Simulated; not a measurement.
Input deck for the program, then the block of the output on the nuclei.

The cell is a Materials Project structure (computed, not necessarily an observed phase).

```yaml
crystal:
  lattice:
    - [5.734836, 0.0, 0.0]
    - [0.0, 5.761932, 0.0]
    - [-5.732226, 0.0, 8.126411]
  atoms:
    - { symbol: Sr, position: [0.746883, 0.524331, 0.751313] }
    - { symbol: Sr, position: [0.253117, 0.475669, 0.248687] }
    - { symbol: Sr, position: [0.253117, 0.024331, 0.748687] }
    - { symbol: Sr, position: [0.746883, 0.975669, 0.251313] }
    - { symbol: Sc, position: [0.0, 0.0, 0.0] }
    - { symbol: Sc, position: [0.0, 0.5, 0.5] }
    - { symbol: Ta, position: [0.5, 0.0, 0.5] }
    - { symbol: Ta, position: [0.5, 0.5, 0.0] }
    - { symbol: O, position: [0.801939, 0.988402, 0.743162] }
    - { symbol: O, position: [0.198061, 0.011598, 0.256838] }
    - { symbol: O, position: [0.198061, 0.488402, 0.756838] }
    - { symbol: O, position: [0.801939, 0.511598, 0.243162] }
    - { symbol: O, position: [0.743238, 0.28698, 0.9699] }
    - { symbol: O, position: [0.256762, 0.71302, 0.0301] }
    - { symbol: O, position: [0.256762, 0.78698, 0.5301] }
    - { symbol: O, position: [0.743238, 0.21302, 0.4699] }
    - { symbol: O, position: [0.68143, 0.773171, 0.968505] }
    - { symbol: O, position: [0.31857, 0.226829, 0.031495] }
    - { symbol: O, position: [0.31857, 0.273171, 0.531495] }
    - { symbol: O, position: [0.68143, 0.726829, 0.468505] }
kpoints:
  mp_grid: { grid: [5, 4, 3] }
scf:
  occupations: { method: fermi_dirac, width: 0.02 }
hamiltonian:
  xc: pbe
  pseudopotentials: { kind: paw }
output:
  forces: true
  stress: true
  populations: true
  efg:
    quadrupole_moments_barn: { Sr: 0.305, Sc: -0.22, Ta: 3.17, O: -0.02558 }
    contact_densities: true
  write_density: true
  write_potential: true
  elf: true
  volumetric_format: npy
```

```sh
dft run input.yaml --threads 1 --pin off --max-ram 2560MiB --backend cpu --events-out ev --progress --plain --runs-dir out
```

Of the output, the block on the nuclei alone is shown; the set-up, the SCF iterations, energies, forces and stress are cut. One atom of each set with nearly equal values is shown.

```
--- PAW observables at the nuclei: V_zz in 10²¹ V/m², potentials from the cell's mean, atoms counted from 1 ---
  atom   1  Sr V_zz =    -3.514793   η = 0.7625   by run symmetry: allowed   C_q = -25.9211 MHz
            electrostatic potential = -5512.349563 V   contact ρ = 401062.683239 e/Å³
  atom   5  Sc V_zz =    +0.249950   η = 0.5082   by run symmetry: allowed   C_q = -1.3296 MHz
            electrostatic potential = -2371.954159 V   contact ρ = 48558.743352 e/Å³
  atom   7  Ta V_zz =    +1.917664   η = 0.7829   by run symmetry: allowed   C_q = +146.9894 MHz
            electrostatic potential = -14487.563959 V   contact ρ = 8154542.015159 e/Å³
  atom   9  O  V_zz =    -0.550488   η = 0.3116   by run symmetry: allowed   C_q = +0.3405 MHz
            electrostatic potential = -626.700252 V   contact ρ = 2156.836005 e/Å³
  atom  13  O  V_zz =    -0.696153   η = 0.4040   by run symmetry: allowed   C_q = +0.4306 MHz
            electrostatic potential = -626.689199 V   contact ρ = 2156.838143 e/Å³
  atom  17  O  V_zz =    -0.703943   η = 0.4124   by run symmetry: allowed   C_q = +0.4354 MHz
            electrostatic potential = -626.702990 V   contact ρ = 2156.835092 e/Å³
```

The run took 61 s of wall time (61 s of CPU time) and 0.9 GiB at its peak, on 1 thread of Arm Neoverse V2 (aarch64; 8 cores open to the job, memory cap 2.5 GiB, no GPU), a shared host with a load of 0.2 a core.

Without spin–orbit coupling the gradients at and beside Ta can be off by some per cent, at some sites by more. With these PAW files V_zz is typically within 2 to 3 % of all-electron values, but misses above 10 % occur on Ta.
